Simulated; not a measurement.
# Calculated with an electronic-structure code: HfGeTe, single run

The input file (plane waves):

```yaml
crystal:
  lattice:
    - [3.923383, 0.0, 0.0]
    - [0.0, 3.923383, 0.0]
    - [0.0, 0.0, 8.617249]
  atoms:
    - { symbol: Hf, position: [0.0, 0.5, 0.241] }
    - { symbol: Hf, position: [0.5, 0.0, 0.759] }
    - { symbol: Te, position: [0.0, 0.5, 0.62] }
    - { symbol: Te, position: [0.5, 0.0, 0.38] }
    - { symbol: Ge, position: [0.0, 0.0, 0.0] }
    - { symbol: Ge, position: [0.5, 0.5, 0.0] }
  symmetry: { tolerance: 0.0003 }
kpoints:
  mp_grid: { grid: [5, 5, 2], shift: [0, 0, 0] }
magnetization:
  spin_polarized: false
scf:
  occupations: { method: fermi_dirac }
  max_iter: 60
hamiltonian:
  pseudopotentials: { kind: paw }
  xc: r2scan
  hubbard: { sites: [{ species: Hf, l: d, u_eff: -5.0 }] }
basis:
  ecutwfc: 500
output:
  forces: true
  stress: true
  eigenvalues: true
```

The command:

```bash
dft run input.yaml --threads 1 --pin off --max-ram 2560MiB --backend cpu --events-out ev --progress --plain --runs-dir out
```

Origin of the cell: a database entry, scaled a little.

The smearing width isn't typed, so it takes its default of 0.1 eV.

Output (shortened):

```
SCF iter   1: F=—  HF=-54086.375899 eV  Δρ=1.06e-1  dr2=4.84e1  dr2_τ=1.19e0  defer=7
SCF iter   2: F=—  HF=-54077.169839 eV  Δρ=2.61e-2  dr2=4.40e0  dr2_τ=1.07e0  defer=20
SCF iter   3: F=—  HF=-54076.915514 eV  Δρ=2.02e-2  dr2=2.52e0  dr2_τ=1.43e-2  defer=16
SCF iter   4: F=—  HF=-54076.735417 eV  Δρ=1.11e-2  dr2=9.07e-1  dr2_τ=6.82e-3  defer=15
[… 5 lines left out …]
SCF iter  10: F=—  HF=-54076.665326 eV  Δρ=6.66e-5  dr2=1.14e-5  dr2_τ=3.58e-7  defer=15
SCF iter  11: F=—  HF=-54076.665325 eV  Δρ=2.82e-5  dr2=1.79e-6  dr2_τ=3.79e-8  defer=15
SCF iter  12: F=—  HF=-54076.665325 eV  Δρ=1.00e-5  dr2=2.18e-7  dr2_τ=6.88e-9  defer=15
SCF iter  13: F=-54076.665325 eV  HF=-54076.665325 eV  Δρ=3.17e-6  dr2=2.31e-8  dr2_τ=6.00e-10
SCF 1 converged in 13 iterations: F = -54076.665325 eV  dr2 = 2.31e-8
SCF converged after 13 iterations
Free energy (F): -54076.665325 eV
Harris-Foulkes:  -54076.665325 eV  (|F-HF|=2.19e-8)
Internal energy: -54076.598809 eV  (E = F + TS)
E sigma→0 (E₀):  -54076.632067 eV
Entropy (-TS):   -0.066516 eV (-11.086 meV/atom)
[… 23 lines left out …]
  atom   3  Te     0.000000     0.000000     0.536762
  atom   4  Te     0.000000     0.000000    -0.536762
  atom   5  Ge     0.000000     0.000000     0.000000
  atom   6  Ge     0.000000     0.000000    -0.000000
  max |Σ_I F_I| component: 1.11e-16 eV/Å
--- Stress (GPa, compression-positive) ---
       -7.527271       0.000000       0.000000
        0.000000      -7.527271       0.000000
        0.000000       0.000000      -4.092912
  P = ⅓ Tr σ = -6.3825 GPa (-63.825 kbar)
Occupation matrices written to <dir>
```

**Question.** Why shouldn't this run be trusted?

**Answer.** It holds a negative U: `hamiltonian.hubbard` typed as { sites: [{ species: Hf, l: d, u_eff: -5.0 }] }. The run converged. Its numbers aren't properties of the system.

It ran for 14 s of wall time on 1 CPU thread(s) of a shared host, from the program's own first density.
